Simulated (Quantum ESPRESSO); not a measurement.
**ZnFe3C in Quantum ESPRESSO: tuning ranks**

Input of the first run (ranks 56); the others differ in this setting and in those tied to it:

File pw.in:

```
&CONTROL
  calculation = 'scf'
  prefix = 'pwscf'
  outdir = './tmp'
  pseudo_dir = './pseudo'
  tprnfor = .true.
  tstress = .true.
  disk_io = 'nowf'
/
&SYSTEM
  ibrav = 0
  nat = 5
  ntyp = 3
  ecutwfc = 36
  ecutrho = 216
  nbnd = 46
  occupations = 'smearing'
  smearing = 'gaussian'
  degauss = 0.00734986
  nspin = 2
  starting_magnetization(1) = 0
  starting_magnetization(2) = 0.1875
  starting_magnetization(3) = 0
/
&ELECTRONS
  conv_thr = 1d-09
  electron_maxstep = 80
  mixing_beta = 0.3
/
ATOMIC_SPECIES
Zn    65.3800 Zn.LDA_PW-JTH.UPF
Fe    55.8450 Fe.LDA_PW-JTH.UPF
C     12.0110 C.LDA_PW-JTH.UPF
CELL_PARAMETERS angstrom
   3.7728900000    0.0000000000    0.0000000000
   0.0000000000    3.7728900000    0.0000000000
   0.0000000000    0.0000000000    3.7728900000
ATOMIC_POSITIONS crystal
Zn     0.0000000000    0.0000000000    0.0000000000
Fe     0.5000000000    0.5000000000    0.0000000000
Fe     0.0000000000    0.5000000000    0.5000000000
Fe     0.5000000000    0.0000000000    0.5000000000
C      0.5000000000    0.5000000000    0.5000000000
K_POINTS automatic
7 7 7 0 0 0
```

Potentials or basis: JTH 2.0 LDA.

Launch:

```console
$ OMP_NUM_THREADS=1 mpirun -n 56 pw.x -nk 7 -in pw.in > pw.out
```

The cell comes from a database or a generator and needn't be the stable form of this composition.

Hardware: Arm Neoverse N1.

```
ranks  energy less the last converged row (meV/atom)  SCF cycles  wall time (s)
   56                                           0.00          17            7.5
   48                                           0.00          21            9.3
   28                                           0.00          21             12
   16                                           0.00          20             17
    8                                           0.00          21             28
    4                                           0.00          19             41
    2                                           0.00          18             73
    1                                           0.00          17            130
```

Fastest here: 56 (7.5 s); slowest of those that converged: 1 (130 s). These are single runs, one after another on one machine, so differences under about a fifth mean little.

The version of Quantum ESPRESSO was 7.5.
